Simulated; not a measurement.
Computed properties of NiSi3P4 (I-42m)

All numbers come from an electronic-structure code. (Simulation; spin polarisation is off.)

The cell is NiSi3P4 (I-42m) from a database of computed structures; cell and atoms were relaxed with r2SCAN. Space group I-42m (No. 121), tetragonal; a = 5.170 Å, c = 10.368 Å in the conventional setting, 17.32 Å³ an atom. Si is surrounded by 4 P at 2.28 Å; Si is surrounded by 4 P at 2.26 Å; Ni is surrounded by 4 P at 2.15 Å; P is surrounded by 1 Ni at 2.15 Å and 3 Si at 2.26–2.28 Å.

Relaxed lattice by functional, symmetry kept:
```json
{"functional": "PBE", "k mesh": "6×6×6", "a (Å)": "5.208", "c (Å)": "10.439", "volume (Å³/atom)": "17.70"}
{"functional": "r2SCAN", "k mesh": "6×6×6", "a (Å)": "5.170", "c (Å)": "10.368", "volume (Å³/atom)": "17.32"}
{"functional": "PBEsol", "k mesh": "6×6×6", "a (Å)": "5.162", "c (Å)": "10.352", "volume (Å³/atom)": "17.24"}
{"functional": "LDA", "k mesh": "6×6×6", "a (Å)": "5.129", "c (Å)": "10.289", "volume (Å³/atom)": "16.92"}
```

Gaps on the r2SCAN cell, each the least over its mesh and the special points:

| level | k mesh | gap (eV) | kind | edges | least direct gap (eV) | rough cost |
| --- | --- | --- | --- | --- | --- | --- |
| LDA | 8×8×8 | 0.27 | indirect | Γ → Γ–M (0.71) | 0.48 | 60 core-seconds |
| PBE | 8×8×8 | 0.31 | indirect | Γ → Γ–M (0.70) | 0.52 | 90 core-seconds |
| r2SCAN | 8×8×8 | 0.44 | indirect | Γ → M | 0.63 | 2.2 core-minutes |
| r2SCAN0 | 4×4×4 | 1.64 | indirect | Γ → Γ–M (0.50) | 1.72 | 22 core-minutes |

PBE: smearing of 0.02 eV; the others have fixed occupations.
Wave cutoffs: 420 eV, 500 eV (r2SCAN, r2SCAN0).
Points off the special ones are mesh points or PBE's searched band edges, reused at the other levels. Set aside, since their points miss a band edge that the other levels read or their mesh is too coarse: DDH-PBE0.
Costs come from shared machines and give only the order; PBE's includes the band path. The runs had 4 threads of Intel(R) Xeon(R) Processor @ 2.50GHz (Skylake/Cascade Lake), with other jobs on the host.

With r2SCAN the valence top lies at Γ and the conduction bottom at M, 0.44 eV higher; the smallest vertical gap, at Γ, is 0.63 eV. With r2SCAN, at Γ the top three valence levels group as 2+1 from the top, spread over 405 meV.

All these functionals give a gap of the same kind, indirect.

The meshes of the hybrids are coarse, so their gaps aren't converged to the digits shown.

The splittings at Γ are without spin-orbit coupling, which regroups them where it is of like size or larger.
